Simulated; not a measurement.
Runs of the program on CuO (Tenorite). The structure is monoclinic, space group C2/c (No. 15). The conventional cell has a = 4.684 Å, b = 3.423 Å, c = 5.129 Å, α = 90.00°, β = 99.54°, γ = 90.00°. Around Cu (site symmetry -1) lie 4 O at 1.95 to 1.96 Å. O (site symmetry 2) has 4 Cu at 1.95 to 1.96 Å as nearest neighbours.

```csv
level,share of exact exchange,gap on the mesh (eV),pressure (GPa),largest force (eV/Å)
HSE06 form with a typed share of exact exchange,0.15,none,2.3,0.27
HSE06 form with a typed share of exact exchange,0.1,none,(b),0.27
HSE06 form with a typed share of exact exchange,0.5,none,-5.1,0.23
HSE06,0.25,none,0.1,0.27
HSE06 form with a typed share of exact exchange,0,none,(a),0.26
```

Alike in all rows: task single point; potentials or basis built-in PAW; no spin polarisation; cell as given; k mesh 6 × 6 × 3; cutoff (eV) 420; smearing fermi-dirac 0.05 eV; the mesh is coarse, so values aren't converged.

**Question.** Estimate the missing entries.

**Answer.** (a) 5.8; (b) 3.4.

Caveats: all runs use coarse meshes; the run has no spin polarisation; the PAW data sets come from PBE, with cores solved anew for the run's functional, which leaves a small shift of forces and pressure (some runs); the thresholds are loose for stress (some runs); the PAW data sets were made with another functional, which shifts forces and pressure a little (some runs).

A gap of «none» marks a metal or a gap under the smearing width.

Run times: 5 timed runs behind this (inputs of 4 atoms) took 0.38 to 16 s of wall time each (median 12 s), on 2 threads of AMD EPYC 9R45 (Zen 5). Of these: HSE06 single point, 13 s. Launch command: `dft run input.yaml --threads 2 --pin off --max-ram 5632MiB --backend cpu --events-out ev --progress --plain --runs-dir out`. The hosts were shared, and the program was a development build.
